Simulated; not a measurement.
## How much do the gradients of NaCSN depend on the method?

Cell: a computed structure from the Materials Project (it need not be an observed phase).

Space group Pnma (No. 62); a = 14.3504, b = 4.1170, c = 5.7937 Å.

```
site  Wyckoff  site symmetry       x       y       z
  Na       4c            .m.  0.6217  0.7500  0.6537
   C       4c            .m.  0.8736  0.7500  0.5592
   S       4c            .m.  0.1775  0.2500  0.1886
   N       4c            .m.  0.4089  0.7500  0.1264
```

One atom of each set is listed.

First run. Level of theory: DFT, PBE, plane waves and PAW, scalar-relativistic, 420 eV cutoff, Γ-centred 2×7×5 k-points, Fermi–Dirac smearing 0.02 eV.

```
site  V_zz (10²¹ V/m²)     η
  Na              1.13  0.84
   C             -3.06  0.19
   S              21.6  0.04
   N             -4.17  0.03
```

Second run. The same atoms and settings, except that the functional is r2SCAN and the cutoff is 500 eV.

(1) What does the second run give?

## Answers

(1) 

```
site   V_zz     η  change of V_zz
  Na   1.17  0.81           +0.04
   C  -3.41  0.17           -0.35
   S   21.9  0.04           +0.30
   N  -4.18  0.04           -0.01
```

The largest change of V_zz is on C, from -3.06 to -3.41. In per cent, |V_zz| changes by +3 on Na, +12 on C, +1 on S, 0 on N (all sites that start above 0.5).

For the first run: The largest force is 0.5 eV/Å, so the atoms aren't at the calculated equilibrium and relaxing them would move these values.
For the second run: The largest force is 1.1 eV/Å, so the atoms aren't at the calculated equilibrium and relaxing them would move these values.

Run times: of two timed runs behind this (inputs of 16 atoms), the shorter took 21 s of wall time and the longer 43 s, on one thread of Intel Xeon 6975P-C (Granite Rapids). Launch command: `dft run input.yaml --threads 1 --pin off --max-ram 2560MiB --backend cpu --events-out ev --progress --plain --runs-dir out`. The hosts were shared with other jobs. The program was a development build.
